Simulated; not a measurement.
## SnPbO₃, space group Pm-3m: a band structure, step by step

With the program, Python API.

Input file `snpbo3.extxyz`:
```text
5
Lattice="4.127671 0.0 0.0 0.0 4.127671 0.0 0.0 0.0 4.127671" Properties=species:S:1:pos:R:3 pbc="T T T"
Sn    2.06383550    2.06383550    2.06383550
Pb    0.00000000    0.00000000    0.00000000
O     2.06383550    2.06383550    0.00000000
O     2.06383550    0.00000000    2.06383550
O     0.00000000    2.06383550    2.06383550
```

Notebook, run cell by cell (the value of a cell's last expression is shown):

In [1]:
```python
from dataclasses import dataclass
import warnings

import dft
import numpy as np


@dataclass(frozen=True)
class Settings:
    functional: str = "pbesol"
    k_density: float = 2.3
    occupations: str = "fixed"
    extra_bands: int = 10
```

In [2]:
```python
opts = Settings()

warnings.simplefilter("ignore", dft.DeckWarning)
```

In [3]:
```python
xtal = dft.Crystal.from_extxyz("snpbo3.extxyz")
```

In [4]:
```python
xtal.resolved().sites[-1]
```
Out [4]:
```text
Site(symbol='O', position=(0.0, 0.5, 0.5), moment=None, axis=None, held=None, saved=None)
```

In [5]:
```python
# vertices of the path, as fractions of the reciprocal vectors
path = [
    ("G", (0.0, 0.0, 0.0)),
    ("X", (0.0, 0.5, 0.0)),
    ("M", (0.5, 0.5, 0.0)),
    ("G", (0.0, 0.0, 0.0)),
    ("R", (0.5, 0.5, 0.5)),
    ("X", (0.0, 0.5, 0.0)),
]
calculation = (
    xtal.calculation()
    .functional(opts.functional)
    .pseudopotentials("paw")
    .kpoints(density=opts.k_density)
    .occupations(opts.occupations)
    .band_structure([point for _, point in path], intervals=6)
    .scf(extra_bands=opts.extra_bands)
)
session = calculation.session()
planned = session.plan(threads=1)
out = planned.execute()
report = out.report
```

In [6]:
```python
{key: value for key, value in report.items() if isinstance(value, (int, float)) and "ev" in key}
```
Out [6]:
```text
{'gap_by_band_count_ev': 0.9008137766504536,
 'fermi_energy_ev': 9.436297823396998,
 'harris_foulkes_ev': -19386.567535078233,
 'free_energy_ev': -19386.567535090253,
 'internal_energy_ev': -19386.567535090253,
 'lagrangian_ev': -19386.567535090253,
 'energy_sigma0_ev': -19386.567535090253,
 'lagrangian_sigma0_ev': -19386.567535090253,
 'entropy_ts_ev': 0.0,
 'loop_fermi_energy_ev': 9.436297823374677,
 'occupations_fermi_energy_ev': 9.436297823396998}
```

In [7]:
```python
[(site.symbol, site.position_frac.round(4).tolist()) for site in out.lattice.sites]
```
Out [7]:
```text
[(<Element.SN: 'Sn'>, [0.5, 0.5, 0.5]), (<Element.PB: 'Pb'>, [0.0, 0.0, 0.0]),
 (<Element.O: 'O'>, [0.5, 0.5, 0.0]), (<Element.O: 'O'>, [0.5, 0.0, 0.5]),
 (<Element.O: 'O'>, [0.0, 0.5, 0.5])]
```

In [8]:
```python
out.lattice.cell_ang
```
Out [8]:
```text
array([[4.127671, 0.      , 0.      ],
       [0.      , 4.127671, 0.      ],
       [0.      , 0.      , 4.127671]])
```

In [9]:
```python
print(f"free energy      {report['free_energy_ev']:.5f} eV")
print(f"per atom         {report['free_energy_ev'] / len(out.lattice.sites):.5f} eV")
print(f"SCF iterations   {report['n_iterations']}  (converged: {report['converged']})")
```
```text
free energy      -19386.56754 eV
per atom         -3877.31351 eV
SCF iterations   6  (converged: True)
```

In [10]:
```python
bands = out.band_structure()
fermi = bands.fermi_energy_ev
print(f"zero of the bands: {fermi:.3f} eV, the Fermi level found on the SCF mesh")
for spin, channel in enumerate(bands.channels):
    print("channel", spin, "- computed levels within 4 eV of the Fermi level")
    for i, (label, _) in enumerate(path):
        levels = channel.eigenvalues_ev[i * 6] - fermi
        print(f"  {label:3s}", " ".join(f"{e:7.3f}" for e in levels if abs(e) < 4))
```
```text
zero of the bands: 9.436 eV, the Fermi level found on the SCF mesh
channel 0 - computed levels within 4 eV of the Fermi level
  G    -1.312  -1.312  -1.312  -1.030  -1.030  -1.030   0.901
  X    -1.734  -1.734  -1.267  -0.928  -0.928  -0.335   2.597
  M    -2.607  -2.607  -1.269  -1.269  -0.810  -0.755   0.000
  G    -1.312  -1.312  -1.312  -1.030  -1.030  -1.030   0.901
  R    -3.730  -3.730  -3.730  -0.795  -0.795  -0.026  -0.026  -0.026
  X    -1.734  -1.734  -1.267  -0.928  -0.928  -0.335   2.597
```

Reading the output:
- Absolute energies stand on the zero of these potentials, so only differences at equal settings mean something.
- Spin-orbit coupling, left out here, can change this gap by several tenths of an eV, and inverted bands can meet off the mesh.
- Under fixed occupations the level called the Fermi level is the highest filled one on the SCF mesh; off the mesh a filled band can lie a little above it.
- The zero of the levels is a convention of the potentials, so an absolute Fermi energy is no work function.
- This cell is a computed structure, which may not be the phase found in nature.
- Levels are Kohn-Sham eigenvalues on this mesh, without spin-orbit coupling.
- The whole script took 3.5 s on 1 thread of Arm Neoverse V2 (shared host), peak memory 0.38 GiB.

(Lines on the test bed's own set-up are left out of the output.)
